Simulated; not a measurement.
## Na3SbO3, one structure, two calculations

Cell: a Materials Project structure (computed, not necessarily an observed phase).

```cif
data_Na3SbO3
_symmetry_space_group_name_H-M 'I-43m'
_symmetry_Int_Tables_number 217
_cell_length_a 9.4418
_cell_length_b 9.4418
_cell_length_c 9.4418
_cell_angle_alpha 90.000
_cell_angle_beta 90.000
_cell_angle_gamma 90.000
loop_
_atom_site_label
_atom_site_type_symbol
_atom_site_symmetry_multiplicity
_atom_site_Wyckoff_symbol
_atom_site_fract_x
_atom_site_fract_y
_atom_site_fract_z
Na Na 24 g 0.8784 0.6012 0.1216
Sb Sb 8 c 0.3551 0.3551 0.3551
O O 24 g 0.6482 0.1301 0.1301
```

One atom of each set is listed; the run and its k-mesh use a cell of 28 atoms with edges of 8.18, 8.18, 8.18 Å.

First run. All values are calculated (DFT, PBE, plane waves and PAW, scalar-relativistic, 420 eV cutoff, Γ-centred 3×3×3 k-points, Fermi–Dirac smearing 0.02 eV), not measured.

```csv
site,V_zz (10²¹ V/m²),η
Na,1.33,0.42
Sb,-26.6,0.00
O,7.30,0.05
```

Second run. The same atoms and settings, except that the functional is r2SCAN and the cutoff is 500 eV.

(1) Given the first result, estimate the second.

## Answers

(1) 

| site | V_zz | η | change of V_zz |
| --- | --- | --- | --- |
| Na | 1.37 | 0.38 | +0.04 |
| Sb | -28.2 | 0.00 | -1.66 |
| O | 7.51 | 0.04 | +0.21 |

The largest change of V_zz is on Sb, from -26.6 to -28.2. In per cent, |V_zz| changes by +3 on Na, +6 on Sb, +3 on O (all sites that start above 0.5).

Without spin–orbit coupling (the program notes it for Sb) the gradients can shift by some per cent, and by up to a factor of two, as the program warns. With these PAW files V_zz is typically within 2 to 3 % of all-electron values, but misses above 10 % occur on Sb.
For the first run: The largest force is 0.6 eV/Å, so the atoms aren't at the calculated equilibrium and relaxing them would move these values.

Run times: of two timed runs behind this (inputs of 28 atoms), the shorter took 18 s of wall time and the longer 33 s, on one thread of Intel Xeon 6975P-C (Granite Rapids). Launch command: `dft run input.yaml --threads 1 --pin off --max-ram 2560MiB --backend cpu --events-out ev --progress --plain --runs-dir out`. The hosts were shared, and the program was a development build.
